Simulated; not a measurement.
Input and command of a calculation (plane waves; scalar-relativistic PAW potentials unless the input names others):

```yaml
crystal:
  lattice:
    - [2.8048707406, 0.0, 0.0]
    - [-1.4024353703, 2.4290684489, 0.0]
    - [0.0, 0.0, 40.273250314]
  atoms:
    - { symbol: O, position: [0.9973932847, 0.9947865694, 0.420247378] }
    - { symbol: Ni, position: [0.3307273574, 0.6614547147, 0.4440720051] }
    - { symbol: O, position: [0.6640614314, 0.3281228627, 0.4678188415] }
    - { symbol: O, position: [0.9973932847, 0.9947865694, 0.5321811892] }
    - { symbol: Ni, position: [0.3307273837, 0.6614547674, 0.5559279474] }
    - { symbol: O, position: [0.6640614819, 0.3281229637, 0.5797526388] }
  periodic: [true, true, false]
basis:
  ecutwfc: 420
kpoints:
  mp_grid: { grid: [12, 12, 1] }
hamiltonian:
  xc: pbe
  dispersion: d3bj
  hubbard: { sites: [{ species: Ni, l: d, u_eff: 6.2 }] }
scf:
  occupations: { method: fixed }
  max_iter: 60
output:
  forces: true
  eigenvalues: true
  stress: true
```

```bash
dft run input.yaml --threads 4 --pin off --max-ram 10240MiB --backend cpu --events-out ev --progress --plain --runs-dir out
```

Abridged log:
```
Warning: the atoms were moved onto the symmetric positions of the space group found under crystal.symmetry.tolerance 1.0e-5 (fractional; ...
Warning: 8 symmetry operations that the atoms keep within the bar at which the run's group was sought (crystal.symmetry.tolerance 1.0e-5, or twice it) were not taken beside the 4 unitary ones that the detection took (of a slab, those that keep its plane). ...
O: projections on atomic orbitals take those of the free atom [He] 2s2 2p4, of charge +0.00 (hamiltonian.pseudopotentials.projection_atoms); the dataset's partial waves leave at most 1.9e-8 of an orbital's norm unspanned inside its sphere
Ni: projections on atomic orbitals take those of the free atom [Ne] 3s2 3p6 3d8 4s2, of charge +0.00 (hamiltonian.pseudopotentials.projection_atoms); the dataset's partial waves leave at most 1.6e-6 of an orbital's norm unspanned inside its sphere
Pseudopotentials: kind: paw
Pseudopotential: O, paw, valence charge 6, recommended cutoff 420 eV (normal)
Pseudopotential: Ni, paw, valence charge 18, recommended cutoff 420 eV (normal)
Functional definition: PBE
Crystal: 6 atoms, lattice volume = 274.391 Å³
Basis set: ecut = 420 eV, 5427 PW (Γ), exchange–correlation on 40×40×540 points (8 copies of the dense FFT grid, shifted against one another)
Bands: 36, of which v1, the nominal top of the filled ones, is band 30 counted from 1 (29 counted from 0)
Symmetry: 4 space group operations
k-points: 43 of 144
Initial density: superposition of atomic densities (neutral atoms: chi_scale 0, normalization atom)
Initial wavefunctions: pseudopotential atomic-orbital guess
Functional: x = pbe(κ = 0.804, μ = 0.21951497), c = pbe(β = 0.06672455)
SCF iter   1: F=—  HF=-13936.313900 eV  |F-HF|=—  |Δ(HF+E_count)|=         —  Δρ=6.25e-2  dr2=5.88e0  ethr=3.10e-3  ⟨swp⟩=6.0  Hψ=7202  notcnv=0  defer=127
SCF iter   2: F=—  HF=-13938.512684 eV  |F-HF|=—  |Δ(HF+E_count)|=    2.20e0  Δρ=7.83e-2  dr2=1.20e1  ethr=3.10e-3  ⟨swp⟩=4.3  Hψ=4776  notcnv=0  defer=146
SCF iter   3: F=—  HF=-13937.885043 eV  |F-HF|=—  |Δ(HF+E_count)|=   6.28e-1  Δρ=5.80e-2  dr2=6.01e0  ethr=3.10e-3  ⟨swp⟩=4.2  Hψ=4198  notcnv=0  defer=134
SCF iter   4: F=—  HF=-13937.827210 eV  |F-HF|=—  |Δ(HF+E_count)|=   5.78e-2  Δρ=2.92e-2  dr2=1.56e0  ethr=3.10e-3  ⟨swp⟩=2.8  Hψ=2962  notcnv=0  defer=102
SCF iter   5: F=—  HF=-13937.810734 eV  |F-HF|=—  |Δ(HF+E_count)|=   1.65e-2  Δρ=8.06e-3  dr2=1.30e-1  ethr=2.61e-3  ⟨swp⟩=3.0  Hψ=2303  notcnv=0  defer=119
SCF iter   6: F=—  HF=-13937.809564 eV  |F-HF|=—  |Δ(HF+E_count)|=   1.17e-3  Δρ=1.87e-3  dr2=1.88e-2  ethr=2.16e-4  ⟨swp⟩=3.3  Hψ=3463  notcnv=0  defer=164
SCF iter   7: F=—  HF=-13937.808995 eV  |F-HF|=—  |Δ(HF+E_count)|=   5.69e-4  Δρ=1.16e-3  dr2=1.98e-3  ethr=3.13e-5  ⟨swp⟩=2.7  Hψ=2533  notcnv=0  defer=172
SCF iter   8: F=—  HF=-13937.809188 eV  |F-HF|=—  |Δ(HF+E_count)|=   1.93e-4  Δρ=7.78e-4  dr2=1.19e-3  ethr=3.29e-6  ⟨swp⟩=3.3  Hψ=3214  notcnv=0  defer=172
SCF iter   9: F=—  HF=-13937.809068 eV  |F-HF|=—  |Δ(HF+E_count)|=   1.20e-4  Δρ=3.46e-4  dr2=2.22e-4  ethr=1.99e-6  ⟨swp⟩=2.3  Hψ=1791  notcnv=0  defer=172
SCF iter  10: F=—  HF=-13937.809055 eV  |F-HF|=—  |Δ(HF+E_count)|=   1.24e-5  Δρ=2.83e-5  dr2=1.25e-6  ethr=3.71e-7  ⟨swp⟩=2.8  Hψ=2804  notcnv=0  defer=169
SCF iter  11: F=—  HF=-13937.809117 eV  |F-HF|=—  |Δ(HF+E_count)|=   6.23e-5  Δρ=8.37e-6  dr2=1.69e-7  ethr=2.09e-9  ⟨swp⟩=3.9  Hψ=4042  notcnv=0  defer=156
SCF iter  12: F=-13937.809118 eV  HF=-13937.809118 eV  |F-HF|=1.36e-8  |Δ(HF+E_count)|=   1.10e-7  Δρ=3.41e-6  dr2=2.73e-8  ethr=1.67e-10  ⟨swp⟩=25.4  Hψ=11087  notcnv=0
SCF 1 converged in 12 iterations: F = -13937.809118 eV  dr2 = 2.73e-8
SCF converged after 12 iterations
Free energy (F): -13937.809118 eV
Harris-Foulkes:  -13937.809118 eV  (|F-HF|=1.36e-8)
Internal energy: -13937.809118 eV  (E = F + TS)
E sigma→0 (E₀):  -13937.809118 eV
Fermi energy:    -8.565508 eV
  E_disp       = -0.777056  (pairwise vdW)
--- Forces (eV/Å), atoms counted from 1 ---
  atom   1  O      0.00000000    -0.00000047     0.00005827
  atom   2  Ni     0.00000000    -0.00000022     0.00026618
  atom   3  O      0.00000000    -0.00000147    -0.00057216
  atom   4  O      0.00000000     0.00000147     0.00057216
  atom   5  Ni     0.00000000     0.00000022    -0.00026618
  atom   6  O      0.00000000     0.00000047    -0.00005827
--- 2D stress c σ (N/m, compression-positive) ---
        0.151953       0.000000       0.000000
        0.000000       0.153807       0.000000
        0.000000       0.000000       0.000000
  P = ½ c Tr σ = 0.1529 N/m
  the weakly bound empty levels are not read free of the cell's end (hubbard_term)
Occupation matrices written to <dir>
```

One setting here is unusual or wrong in general: fixed occupations typed without regard to the gap (scf.occupations: {"method": "gaussian", "width": 0.02} → {"method": "fixed"}). For this cell it did little harm to the result: the run converged in 12 SCF iterations with an energy at zero smearing within 0.01 meV/atom of the reference's, largest force 0.001 eV/Å, gap on the mesh 1.57 eV. A reference run on usual settings, whose relaxation ended at this geometry, converged, and the end of its own relaxation has largest force 0.000 eV/Å, gap on the mesh 1.57 eV.

Time: 9.8 s on 4 threads of Arm Neoverse V2, with other jobs on the host, peak memory 0.91 GiB.